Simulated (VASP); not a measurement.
The system is TaSe2.

```
Ta Se
1.0
     3.36343    0.00000    0.00000
    -1.68172    2.91282    0.00000
     0.00000    0.00000    6.32429
Ta Se
1 2
Direct
  0.00000 0.00000 0.00000
  0.33333 0.66667 0.24661
  0.66667 0.33333 0.75339
```

The cell is a database's computed one.

The cell isn't the ideal one: volume scaled by 0.88.

```yaml
Program: VASP 6.6.1
Task: relaxation of cell and atoms
Functional: LDA
Potentials_or_basis: VASP PAW LDA potentials, release 64 (Ta_sv_GW, Se_GW)
Cutoff: 630 eV
k_mesh: 9 × 9 × 4
Occupations: gaussian, width 0.05 eV
Spin: no spin polarisation
```

At the start: pressure 11.1 GPa; volume 20.65 Å³/atom.

Q: How do energy, volume and symmetry change on relaxing?

A: Over 15 steps the energy falls by 83.8 meV/atom and the volume is 20.42 Å³/atom (-1.1 %); space group P-3m1 (No. 164, to 0.05 Å).

The path:
```
step  energy change (eV)  largest force (eV/Å)  pressure (GPa)  volume (Å³)
   1              0.0000                2.0331           11.06        61.96
   2             -0.1596                1.1238            5.28        63.23
   3             -0.2271                0.2040           -0.29        64.55
   4             -0.2287                0.1083           -0.79        64.60
   5             -0.2304                0.0341           -1.09        64.48
   6             -0.2341                0.0717           -1.30        63.97
   7             -0.2381                0.1273           -0.98        63.05
   8             -0.2410                0.0911           -0.20        62.17
   9             -0.2427                0.0131            0.43        61.75
  10             -0.2444                0.0661            0.85        61.55
  11             -0.2466                0.1235            1.05        61.38
  12             -0.2496                0.1259            0.87        61.22
  13             -0.2510                0.0649            0.35        61.20
  14             -0.2513                0.0188            0.06        61.27
  15             -0.2513                0.0000            0.00        61.26
```

Final structure:
```
Ta Se
1.0
     3.39703    0.00000    0.00000
    -1.69852    2.94192    0.00000
     0.00000    0.00000    6.12950
Ta Se
1 2
Direct
  0.00000 0.00000 0.00000
  0.33333 0.66667 0.27112
  0.66667 0.33333 0.72888
```

Cost: the LDA cell relaxation behind this (3 atoms in its input) took 10 min on one MPI rank of Intel Xeon 6975P-C (Granite Rapids). The host was shared, so the time is rough.
